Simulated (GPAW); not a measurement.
Runs of GPAW 26.7.0 on CdS (Greenockite). The structure is hexagonal, space group P6_3mc (No. 186). The conventional cell has a = 4.150 Å, b = 4.150 Å, c = 6.737 Å, α = 90.00°, β = 90.00°, γ = 120.00°. Cd (site symmetry 3m) is surrounded by 4 S at 2.53 to 2.54 Å. S (site symmetry 3m) is surrounded by 4 Cd at 2.53 to 2.54 Å. 

| task | level | potentials or basis | spin | cell | band path | band points | spin axis theta (degrees) | spin axis phi (degrees) | optimizer | gap on the mesh (eV) | pressure (GPa) | relaxed volume (Å³/atom) | largest force (eV/Å) |
| --- | --- | --- | --- | --- | --- | --- | --- | --- | --- | --- | --- | --- | --- |
| band structure | optPBE-vdW | GPAW PAW data sets (gpaw-data 1.2.1), pw | SOC, no magnetisation | as given | GMKGALHA,LM,KH | 60 | 54.7 | 45 | - | 1.19 | - | - | 0.06 |
| relaxation of cell and atoms | BP86+D3 | PAW data sets generated in the run's folder for this functional, pw | off | relaxed | - | - | - | - | FIRE | 1.18 | 0.0 | (b) | 0.01 |
| relaxation of cell and atoms | RPBE+D3 | the program's PAW data sets (release 1.2.1) made for this functional, pw | off | relaxed to 10 GPa | - | - | - | - | FIRE | (c) | 10.2 | - | 0.01 |
| band structure | LDA | PAW data sets generated in the run's folder for this functional, pw | off | as given | GMKGALHA,LM,KH | 80 | - | - | - | 0.89 | -3.3 | - | 0.06 |
| relaxation of cell and atoms | PBEsol+D4 | PAW data sets generated in the run's folder for this functional, pw | off | relaxed | - | - | - | - | LBFGS | (a) | 0.1 | 24.15 | 0.04 |

Alike in all rows: k mesh 5 × 5 × 3; cutoff (eV) 600; smearing fermi-dirac 0.05 eV.

Q: Estimate the missing entries.

A: (a) 1.12; (b) 24.25; (c) 1.63.

Caveats: the real-space grid changes only in steps as the cell moves (some runs); spin-orbit coupling was added after a scalar SCF, so levels and gaps hold it while energy, forces, pressure and moments don't (some runs); this program's spin-orbit splittings come out too wide for heavy elements (some runs); the PAW data sets were made with another functional, which shifts forces and pressure a little (some runs).

A k mesh can miss the band edges, and rows without SOC leave out spin-orbit coupling on Cd.

Runs at the PBE level aren't shown here.

Wall time of the runs with 4 atoms in the input: PBEsol+D4 cell relaxation, 79 s; optPBE-vdW band structure with spin-orbit coupling, 2.1 min; LDA band structure, 2.8 min; RPBE+D3 cell relaxation, 4.3 min; BP86+D3 cell relaxation, 5.2 min. They ran on one thread of Arm Neoverse V1 or Arm Neoverse V2. The times give a sense of scale, and aren't a controlled comparison. The hosts were shared with other jobs, which can slow a run.
